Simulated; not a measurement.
**GaSe: a short molecular-dynamics run**

A trajectory of GaSe, a database structure with 8 atoms that was not relaxed first: 40 steps of 1 fs under a Langevin thermostat at 1200 K.

Method: DFT PBE, plane waves, PAW, scalar-relativistic, no spin polarisation.

## (1) The structure to begin with

The cell holds 8 atoms (Ga4Se4): a = 3.715 Å, b = 3.715 Å, c = 15.799 Å, α = 90.00°, β = 90.00°, γ = 60.00°.

As a file:

```xyz
8
Lattice="1.8574 3.2171 0.0000 -1.8574 3.2171 0.0000 0.0000 0.0000 15.7990" Properties=species:S:1:pos:R:3 pbc="T T T"
Se    0.0002    4.2894    2.3699
Se   -0.0002    4.2894   13.4292
Ga   -0.0002    2.1448    6.7146
Ga    0.0002    2.1448    9.0845
Ga    0.0000    0.0000    1.1849
Ga    0.0000    0.0000   14.6141
Se    0.0000    0.0000    5.5297
Se    0.0000    0.0000   10.2694
```

## (2) The run

Input file input.yaml:

```yaml
crystal:
  lattice:
    - [1.857398, 3.217105, 0.0]
    - [-1.857398, 3.217105, 0.0]
    - [0.0, 0.0, 15.79905]
  atoms:
    - { symbol: Se, position: [0.6667, 0.6666, 0.15] }
    - { symbol: Se, position: [0.6666, 0.6667, 0.85] }
    - { symbol: Ga, position: [0.3333, 0.3334, 0.425] }
    - { symbol: Ga, position: [0.3334, 0.3333, 0.575] }
    - { symbol: Ga, position: [0.0, 0.0, 0.075] }
    - { symbol: Ga, position: [0.0, 0.0, 0.925] }
    - { symbol: Se, position: [0.0, 0.0, 0.35] }
    - { symbol: Se, position: [0.0, 0.0, 0.65] }
kpoints:
  mp_grid: { grid: [5, 5, 1] }
magnetization:
  spin_polarized: false
scf:
  occupations: { method: cold, width: 0.15 }
hamiltonian:
  pseudopotentials: { kind: paw }
  xc: pbe
basis:
  ecutwfc: 420
md:
  timestep: 1.0
  n_steps: 40
  ensemble: nvt_langevin
  temperature: 1200.0
  initial_velocities: maxwell_boltzmann
  seed: 358565
```

On the command line:

```bash
dft run input.yaml --threads 2 --pin off --max-ram 2560MiB --backend cpu --events-out ev --progress --plain --runs-dir out
```

What it wrote:

```text
Warning: md: disabling space-group detection — thermal motion breaks the input geometry's symmetry, so no spatial operation reduces the k-mesh or symmetrises the density; time reversal is kept, so that k and −k are solved as one point where they differ and the mesh holds both, and exact exchange and, on two spinor components, a DFT+U term hold to it where the run has them: on two components no moment then forms, and a state that bears one, which a typed moment (crystal.atoms[].spin; refused beside efield: under a hybrid functional) reaches, can lie lower, under hf by electronvolts; crystal.symmetry.detect: false (a key that needs symmetry detection or time reversal refuses this as the deck is read) with time_reversal: false beside it drops time reversal too
Warning: RAYON_NUM_THREADS=2 ignored (pool sized by the plan → 2); use --threads N
Engine: dft, aarch64-unknown-linux-gnu
Pseudopotentials: kind: paw
Pseudopotential: Se, paw, valence charge 16, recommended cutoff 420 eV (normal), Se.paw
Pseudopotential: Ga, paw, valence charge 13, recommended cutoff 420 eV (normal), Ga.paw
Functional definition: PBE
  parameter kappa = 0.804
  parameter beta = 0.06672455060314922
  exchange = pbe_x(kappa = kappa, mu = beta*pi^2/3)
  correlation = pbe_c(beta = beta)
Crystal: 8 atoms, lattice volume = 188.813 Å³
Basis set: ecut = 420 eV, 3665 PW (Γ), exchange–correlation on 50×50×216 points (8 copies of the dense FFT grid, shifted against one another)
Bands: 70, of which v1, the nominal top of the filled ones, is band 58 counted from 1 (57 counted from 0)
Symmetry: 1 space group operations
k-points: 13 of 25 (time reversal used)
Non-local potential: Se, projectors of the file, l = 0: 2, l = 1: 2, l = 2: 3, l = 3: 1
Non-local potential: Ga, projectors of the file, l = 0: 2, l = 1: 2, l = 2: 3, l = 3: 1
PAW form: soft (Blöchl's): semilocal exchange-correlation on the pseudo side does not see the compensation charge
PAW one-centre angular grid: Se, 590 points (default); XC on 64 Gauss nodes
PAW one-centre angular grid: Ga, 590 points (default); XC on 64 Gauss nodes
Initial density: superposition of atomic densities (neutral atoms: chi_scale 0, normalization atom), corrected by the library's trained network
Initial wavefunctions: pseudopotential atomic-orbital guess
Functional: x = pbe(κ = 0.804, μ = 0.2195149727645171), c = pbe(β = 0.06672455060314922)
SCF iter   1: F=—  HF=-37012.774641 eV  |F-HF|=—  |Δ(HF+E_count)|=         —  Δρ=1.16e-3  dr2=2.37e-3  ethr=1.77e-3  ⟨swp⟩=5.5  Hψ=3400  notcnv=0
preconditioner: auto → Resta (q_TF=auto, 2.516 Å⁻¹)  ε∞=3.5  [insulator: Δε(μ)=1.171 eV  Ē_g=14.756 eV  σ=0.150 eV  W_gap=1.00  n_scr=54 (ndim 8)  ℏωp=23.6 eV  f_vac=0.083  D(μ)=0.00/eV (n_scr^D=0)  ε∞_Penn≈3.5]
SCF iter   2: F=—  HF=-37012.773417 eV  |F-HF|=—  |Δ(HF+E_count)|=   1.22e-3  S|Δr|=   2.38e-9  Δρ=6.51e-4  dr2=6.02e-4  ethr=2.04e-6  ⟨swp⟩=2.0  Hψ=1649  notcnv=0
SCF iter   3: F=—  HF=-37012.773689 eV  |F-HF|=—  |Δ(HF+E_count)|=   2.73e-4  S|Δr|=   7.33e-9  Δρ=2.52e-4  dr2=9.37e-5  ethr=5.19e-7  ⟨swp⟩=2.0  Hψ=1585  notcnv=0
SCF iter   4: F=—  HF=-37012.773704 eV  |F-HF|=—  |Δ(HF+E_count)|=   1.47e-5  S|Δr|=   1.45e-9  Δρ=6.75e-5  dr2=1.20e-5  ethr=8.08e-8  ⟨swp⟩=2.0  Hψ=1585  notcnv=0
SCF iter   5: F=—  HF=-37012.773711 eV  |F-HF|=—  |Δ(HF+E_count)|=   7.27e-6  S|Δr|=   3.45e-9  Δρ=3.83e-5  dr2=3.91e-6  ethr=1.03e-8  ⟨swp⟩=2.0  Hψ=1585  notcnv=0
SCF iter   6: F=—  HF=-37012.773772 eV  |F-HF|=—  |Δ(HF+E_count)|=   6.10e-5  S|Δr|=  1.07e-10  Δρ=1.68e-5  dr2=8.53e-7  ethr=3.37e-9  ⟨swp⟩=2.0  Hψ=1325  notcnv=0
SCF iter   7: F=—  HF=-37012.773773 eV  |F-HF|=—  |Δ(HF+E_count)|=   1.15e-6  S|Δr|=  4.20e-10  Δρ=5.64e-6  dr2=9.71e-8  ethr=7.35e-10  ⟨swp⟩=2.0  Hψ=1303  notcnv=0
SCF iter   8: F=—  HF=-37012.773773 eV  |F-HF|=—  |Δ(HF+E_count)|=   1.38e-7  S|Δr|=  3.51e-10  Δρ=1.71e-6  dr2=8.59e-9  ethr=8.37e-11  ⟨swp⟩=2.0  Hψ=1585  notcnv=0
SCF iter   9: F=-37012.773774 eV  HF=-37012.773774 eV  |F-HF|=1.75e-10  |Δ(HF+E_count)|=   1.48e-8  S|Δr|=  8.99e-11  Δρ=4.08e-7  dr2=6.80e-10  ethr=6.90e-12  ⟨swp⟩=4.0  Hψ=3224  notcnv=0
SCF 1 converged in 9 iterations: F = -37012.773774 eV  dr2 = 6.80e-10
md step     0: t =     0.00 fs  T =  1050.0 K  F+E_penalty+E_count = -37012.77377364 eV  E_kin = 1.085784 eV  (9 SCF iters)
[... 13 lines left out ...]
md step     1: t =     1.00 fs  T =  1098.8 K  F+E_penalty+E_count = -37012.76695034 eV  E_kin = 1.136204 eV  (8 SCF iters)
[... 11 lines left out ...]
md step     2: t =     2.00 fs  T =  1128.9 K  F+E_penalty+E_count = -37012.75542893 eV  E_kin = 1.167392 eV  (8 SCF iters)
[... 1 line left out ...]
md step     3: t =     3.00 fs  T =  1202.7 K  F+E_penalty+E_count = -37012.73932599 eV  E_kin = 1.243694 eV  (7 SCF iters)
md step     4: t =     4.00 fs  T =  1094.5 K  F+E_penalty+E_count = -37012.71924237 eV  E_kin = 1.131834 eV  (8 SCF iters)
md step     5: t =     5.00 fs  T =  1146.7 K  F+E_penalty+E_count = -37012.69566561 eV  E_kin = 1.185769 eV  (5 SCF iters)
md step     6: t =     6.00 fs  T =  1038.7 K  F+E_penalty+E_count = -37012.66997428 eV  E_kin = 1.074100 eV  (5 SCF iters)
md step     7: t =     7.00 fs  T =  1114.2 K  F+E_penalty+E_count = -37012.64334115 eV  E_kin = 1.152139 eV  (5 SCF iters)
md step     8: t =     8.00 fs  T =  1066.0 K  F+E_penalty+E_count = -37012.61494008 eV  E_kin = 1.102358 eV  (5 SCF iters)
md step     9: t =     9.00 fs  T =  1014.7 K  F+E_penalty+E_count = -37012.58479405 eV  E_kin = 1.049324 eV  (4 SCF iters)
md step    10: t =    10.00 fs  T =   975.2 K  F+E_penalty+E_count = -37012.55289735 eV  E_kin = 1.008388 eV  (7 SCF iters)
md step    11: t =    11.00 fs  T =   981.7 K  F+E_penalty+E_count = -37012.51878712 eV  E_kin = 1.015185 eV  (5 SCF iters)
md step    12: t =    12.00 fs  T =   969.7 K  F+E_penalty+E_count = -37012.48207664 eV  E_kin = 1.002784 eV  (5 SCF iters)
md step    13: t =    13.00 fs  T =   977.0 K  F+E_penalty+E_count = -37012.44424159 eV  E_kin = 1.010324 eV  (5 SCF iters)
md step    14: t =    14.00 fs  T =   977.9 K  F+E_penalty+E_count = -37012.40530971 eV  E_kin = 1.011241 eV  (5 SCF iters)
md step    15: t =    15.00 fs  T =   888.5 K  F+E_penalty+E_count = -37012.36595659 eV  E_kin = 0.918785 eV  (5 SCF iters)
md step    16: t =    16.00 fs  T =   928.5 K  F+E_penalty+E_count = -37012.32807171 eV  E_kin = 0.960137 eV  (5 SCF iters)
md step    17: t =    17.00 fs  T =   903.0 K  F+E_penalty+E_count = -37012.29280599 eV  E_kin = 0.933791 eV  (5 SCF iters)
md step    18: t =    18.00 fs  T =   993.1 K  F+E_penalty+E_count = -37012.25974873 eV  E_kin = 1.026965 eV  (5 SCF iters)
md step    19: t =    19.00 fs  T =   915.4 K  F+E_penalty+E_count = -37012.22849376 eV  E_kin = 0.946629 eV  (4 SCF iters)
md step    20: t =    20.00 fs  T =   860.0 K  F+E_penalty+E_count = -37012.20047028 eV  E_kin = 0.889300 eV  (8 SCF iters)
md step    21: t =    21.00 fs  T =   816.0 K  F+E_penalty+E_count = -37012.17369049 eV  E_kin = 0.843791 eV  (5 SCF iters)
md step    22: t =    22.00 fs  T =   902.5 K  F+E_penalty+E_count = -37012.14710839 eV  E_kin = 0.933240 eV  (4 SCF iters)
md step    23: t =    23.00 fs  T =   825.9 K  F+E_penalty+E_count = -37012.12283213 eV  E_kin = 0.854045 eV  (4 SCF iters)
md step    24: t =    24.00 fs  T =   856.1 K  F+E_penalty+E_count = -37012.10005242 eV  E_kin = 0.885225 eV  (5 SCF iters)
md step    25: t =    25.00 fs  T =   894.8 K  F+E_penalty+E_count = -37012.07812622 eV  E_kin = 0.925313 eV  (5 SCF iters)
md step    26: t =    26.00 fs  T =   958.1 K  F+E_penalty+E_count = -37012.05558154 eV  E_kin = 0.990730 eV  (5 SCF iters)
md step    27: t =    27.00 fs  T =  1037.4 K  F+E_penalty+E_count = -37012.03197388 eV  E_kin = 1.072711 eV  (5 SCF iters)
md step    28: t =    28.00 fs  T =   886.1 K  F+E_penalty+E_count = -37012.00993133 eV  E_kin = 0.916315 eV  (5 SCF iters)
md step    29: t =    29.00 fs  T =  1005.8 K  F+E_penalty+E_count = -37011.99152902 eV  E_kin = 1.040093 eV  (5 SCF iters)
md step    30: t =    30.00 fs  T =   997.9 K  F+E_penalty+E_count = -37011.97808891 eV  E_kin = 1.031958 eV  (8 SCF iters)
md step    31: t =    31.00 fs  T =  1070.7 K  F+E_penalty+E_count = -37011.96591260 eV  E_kin = 1.107164 eV  (5 SCF iters)
md step    32: t =    32.00 fs  T =  1139.4 K  F+E_penalty+E_count = -37011.95259065 eV  E_kin = 1.178212 eV  (7 SCF iters)
md step    33: t =    33.00 fs  T =  1289.2 K  F+E_penalty+E_count = -37011.93836210 eV  E_kin = 1.333153 eV  (7 SCF iters)
md step    34: t =    34.00 fs  T =  1240.6 K  F+E_penalty+E_count = -37011.92578160 eV  E_kin = 1.282929 eV  (7 SCF iters)
md step    35: t =    35.00 fs  T =  1120.5 K  F+E_penalty+E_count = -37011.91602824 eV  E_kin = 1.158725 eV  (7 SCF iters)
md step    36: t =    36.00 fs  T =  1080.5 K  F+E_penalty+E_count = -37011.90752004 eV  E_kin = 1.117371 eV  (8 SCF iters)
md step    37: t =    37.00 fs  T =  1098.9 K  F+E_penalty+E_count = -37011.90142544 eV  E_kin = 1.136299 eV  (7 SCF iters)
md step    38: t =    38.00 fs  T =  1225.6 K  F+E_penalty+E_count = -37011.89746072 eV  E_kin = 1.267411 eV  (7 SCF iters)
md step    39: t =    39.00 fs  T =  1322.4 K  F+E_penalty+E_count = -37011.89271017 eV  E_kin = 1.367418 eV  (7 SCF iters)
[... 14 lines left out ...]
md step    40: t =    40.00 fs  T =  1319.3 K  F+E_penalty+E_count = -37011.88799597 eV  E_kin = 1.364309 eV  (10 SCF iters)
SCF converged after 10 iterations
Stability not checked: this state was not tested for a lower state beside it, because cold or Methfessel-Paxton smearing, or corrected tetrahedra, fill the levels in a way that the test cannot read (fill_not_monotonic; see scf.lower_state_search)
Free energy (F): -37011.887995 eV
F+E_penalty+E_count: -37011.887996 eV  (lagrangian_ev)
Harris-Foulkes:  -37011.887995 eV  (|F-HF|=1.24e-10)
Internal energy: -37011.887995 eV  (E = F + TS)
E sigma→0 (E₀):  -37011.887995 eV
Fermi energy:    8.452034 eV
Smearing:        width narrowed from 0.1500 eV (input) to 0.1250 eV after iteration 8, whose occupations did not sum to the number of electrons (Fermi level in a gap)
Step filling:    the computed levels leave a gap of 0.9368 eV = 7.5 smearing widths at the electron count; against every level under it full and every level over it empty, smearing changes F+E_penalty+E_count by +7.21e-8 meV and its σ→0 estimate by -1.99e-6 meV
--- Per-component energies (eV) ---
  E_band       = -1817.275982
  E_kinetic    = 942.907531
  E_local      = -18799.476824  (includes V_loc(G=0)·N_el)
  E_nonlocal   = -686.264638
  E_hartree    = 9058.053075
  E_xc         = -696.436335
  E_vxc        = -628.694056  (∫ρ·V_xc dr)
  E_paw        = -15596.581497  (= ΣΔE_a)
  E_vpaw       = -761.851404  (= ΣTr[D̂ρ^β])
  E_aug_tail   = -0.002811  (compensation charges beyond the density's cutoff)
  E_ewald      = -11234.086496
  E_smearing   = 0.000000  (= −TS)
  E_closure    = 0.000000  (closes the sum)
  E_count      = -0.000001  (occupations off the electron count; not in F)
  Σ components = -37011.887995   (vs F -37011.887995, Δ=0.00e0)
--- Forces (eV/Å), atoms counted from 1 ---
  atom   1  Se    -0.04618120    -0.52409699     1.12001626
  atom   2  Se     0.22218757    -0.29111054    -0.87838559
  atom   3  Ga    -2.66413635    -1.71034248     1.97566542
  atom   4  Ga     0.49845630    -0.21754784     1.28172998
  atom   5  Ga     0.05587675     0.55606365     0.09317993
  atom   6  Ga    -0.22857313     0.20463555    -0.33400495
  atom   7  Se     2.88117227     1.87450405    -2.09902588
  atom   8  Se    -0.71880254     0.10789402    -1.15917607
  max |Σ_I F_I| component: 9.05e-7 eV/Å
--- MD trajectory: 40 steps, t = 0.0 → 40.0 fs ---
  final state: T = 1319.3 K   F+E_penalty+E_count = -37011.88799597 eV   E_kin = 1.364309 eV
```

It took 4.3 min on 2 threads of an Arm CPU, shared host; peak memory 0.5 GiB.

## (3) What the atoms did

One step in 3; energies are changes from step 0; msd is the mean square displacement from the start, the centre of mass held:

```csv
time (fs),T (K),potential energy change (meV/atom),msd Se (Å²),msd Ga (Å²)
0.0,1050,0.0,0.000,0.000
3.0,1203,4.3,0.000,0.000
6.0,1039,13.0,0.002,0.001
9.0,1015,23.6,0.004,0.002
12.0,970,36.5,0.006,0.003
15.0,889,51.0,0.010,0.005
18.0,993,64.3,0.014,0.005
21.0,816,75.0,0.019,0.006
24.0,856,84.2,0.025,0.006
27.0,1037,92.7,0.031,0.007
30.0,998,99.5,0.038,0.007
33.0,1289,104.4,0.044,0.009
36.0,1081,108.3,0.051,0.010
39.0,1322,110.1,0.057,0.013
40.0,1319,110.7,0.059,0.014
```

time (fs), T (K) and a bar:
```
      0.0       1050 ##############
      2.0       1129 ###################
      3.0       1203 #######################
      5.0       1147 ####################
      7.0       1114 ##################
      9.0       1015 ############
     10.0        975 #########
     12.0        970 #########
     14.0        978 ##########
     16.0        928 #######
     17.0        903 #####
     19.0        915 ######
     21.0        816 
     23.0        826 #
     24.0        856 ##
     26.0        958 ########
     28.0        886 ####
     30.0        998 ###########
     31.0       1071 ###############
     33.0       1289 ############################
     35.0       1121 ##################
     37.0       1099 #################
     38.0       1226 ########################
     40.0       1319 ##############################
```

## (4) Positions and forces

Positions (Å) and forces (eV/Å):

```xyz
8
Lattice="1.857 3.217 0.000 -1.857 3.217 0.000 0.000 0.000 15.799" Properties=species:S:1:pos:R:3:forces:R:3 pbc="T T T" time_fs=5.0 T=1147 dE=0.0781
Se   -0.001    4.306    2.358    0.005   -0.149    0.175
Se   -0.018    4.300   13.428    0.145   -0.008    0.107
Ga    0.008    2.154    6.706   -0.241   -0.274   -0.496
Ga    0.003    2.136    9.048    0.130    0.037    1.121
Ga    0.000   -0.007    1.172   -0.014    0.140    0.806
Ga    0.007    0.009   14.646   -0.133    0.010   -1.079
Se   -0.028   -0.035    5.538    0.270    0.296   -0.328
Se    0.031    0.002   10.289   -0.161   -0.051   -0.306
8
Lattice="1.857 3.217 0.000 -1.857 3.217 0.000 0.000 0.000 15.799" Properties=species:S:1:pos:R:3:forces:R:3 pbc="T T T" time_fs=10.0 T=975 dE=0.2209
Se    0.005    4.320    2.345   -0.075   -0.277    0.199
Se   -0.027    4.313   13.433    0.222   -0.039    0.212
Ga    0.016    2.162    6.694   -0.600   -0.568   -0.333
Ga    0.009    2.123    9.020    0.197    0.106    1.643
Ga   -0.009   -0.012    1.158    0.054    0.258    1.149
Ga    0.013    0.017   14.665   -0.196    0.045   -1.542
Se   -0.058   -0.071    5.550    0.660    0.617   -0.640
Se    0.064    0.012   10.312   -0.262   -0.142   -0.689
8
Lattice="1.857 3.217 0.000 -1.857 3.217 0.000 0.000 0.000 15.799" Properties=species:S:1:pos:R:3:forces:R:3 pbc="T T T" time_fs=15.0 T=889 dE=0.4078
Se    0.008    4.329    2.330   -0.140   -0.391    0.251
Se   -0.026    4.332   13.443    0.245   -0.102    0.224
Ga    0.021    2.162    6.673   -1.003   -0.869   -0.016
Ga    0.005    2.116    8.994    0.253    0.103    2.049
Ga   -0.019   -0.019    1.144    0.109    0.364    1.404
Ga    0.019    0.027   14.677   -0.208    0.110   -1.854
Se   -0.085   -0.110    5.559    1.092    0.945   -1.026
Se    0.094    0.019   10.334   -0.348   -0.160   -1.034
8
Lattice="1.857 3.217 0.000 -1.857 3.217 0.000 0.000 0.000 15.799" Properties=species:S:1:pos:R:3:forces:R:3 pbc="T T T" time_fs=20.0 T=860 dE=0.5733
Se    0.012    4.334    2.314   -0.193   -0.436    0.337
Se   -0.017    4.350   13.465    0.201   -0.156    0.040
Ga    0.017    2.156    6.663   -1.427   -1.154    0.282
Ga    0.003    2.116    8.980    0.299    0.065    2.286
Ga   -0.025   -0.019    1.135    0.159    0.405    1.442
Ga    0.019    0.039   14.677   -0.161    0.162   -1.790
Se   -0.116   -0.151    5.567    1.546    1.256   -1.369
Se    0.123    0.026   10.351   -0.425   -0.143   -1.228
8
Lattice="1.857 3.217 0.000 -1.857 3.217 0.000 0.000 0.000 15.799" Properties=species:S:1:pos:R:3:forces:R:3 pbc="T T T" time_fs=25.0 T=895 dE=0.6956
Se    0.007    4.335    2.302   -0.178   -0.399    0.405
Se   -0.009    4.379   13.487    0.149   -0.289   -0.202
Ga    0.014    2.142    6.650   -1.906   -1.405    0.716
Ga    0.003    2.124    8.978    0.339    0.010    2.230
Ga   -0.027   -0.013    1.131    0.151    0.379    1.366
Ga    0.018    0.052   14.671   -0.116    0.277   -1.541
Se   -0.149   -0.187    5.569    2.054    1.527   -1.694
Se    0.146    0.029   10.360   -0.493   -0.100   -1.279
8
Lattice="1.857 3.217 0.000 -1.857 3.217 0.000 0.000 0.000 15.799" Properties=species:S:1:pos:R:3:forces:R:3 pbc="T T T" time_fs=30.0 T=998 dE=0.7957
Se   -0.004    4.338    2.296   -0.128   -0.436    0.527
Se   -0.003    4.410   13.512    0.139   -0.392   -0.450
Ga    0.008    2.121    6.631   -2.358   -1.597    1.199
Ga    0.010    2.133    8.984    0.366   -0.059    2.066
Ga   -0.029   -0.013    1.140    0.111    0.428    1.090
Ga    0.022    0.075   14.667   -0.116    0.360   -1.145
Se   -0.184   -0.214    5.561    2.534    1.735   -1.956
Se    0.168    0.027   10.375   -0.547   -0.038   -1.331
8
Lattice="1.857 3.217 0.000 -1.857 3.217 0.000 0.000 0.000 15.799" Properties=species:S:1:pos:R:3:forces:R:3 pbc="T T T" time_fs=35.0 T=1121 dE=0.8577
Se   -0.018    4.343    2.283   -0.085   -0.512    0.771
Se    0.006    4.445   13.543    0.135   -0.430   -0.703
Ga   -0.004    2.104    6.610   -2.612   -1.702    1.647
Ga    0.015    2.147    8.997    0.425   -0.162    1.727
Ga   -0.036   -0.015    1.156    0.081    0.520    0.657
Ga    0.030    0.111   14.668   -0.128    0.373   -0.714
Se   -0.214   -0.231    5.545    2.811    1.854   -2.097
Se    0.185    0.021   10.386   -0.628    0.059   -1.288
8
Lattice="1.857 3.217 0.000 -1.857 3.217 0.000 0.000 0.000 15.799" Properties=species:S:1:pos:R:3:forces:R:3 pbc="T T T" time_fs=40.0 T=1319 dE=0.8858
Se   -0.028    4.345    2.265   -0.046   -0.524    1.120
Se    0.007    4.472   13.572    0.222   -0.291   -0.878
Ga   -0.021    2.091    6.590   -2.664   -1.710    1.976
Ga    0.017    2.151    9.019    0.498   -0.218    1.282
Ga   -0.040   -0.011    1.181    0.056    0.556    0.093
Ga    0.041    0.159   14.675   -0.229    0.205   -0.334
Se   -0.236   -0.242    5.524    2.881    1.875   -2.099
Se    0.201    0.019   10.395   -0.719    0.108   -1.159
```

## (5) What came out

```
                             quantity                            value
                               length                 40 steps of 1 fs
     temperature, first and last step                  1050 and 1319 K
             temperature, second half  mean 1045 K, from 816 to 1322 K
        potential energy, second half      +96 meV/atom from the start
mean square displacement, second half            Se 0.038, Ga 0.008 Å²
```

**Reading.** Against a set 1200 K the second half averages 1045 K, going from 860 to 1319 K over that half. The farthest move is 0.34 Å, against a mean nearest distance of 2.4 Å at the start: no atom has changed site so far. 40 fs on 8 atoms is far too short and small for converged averages.
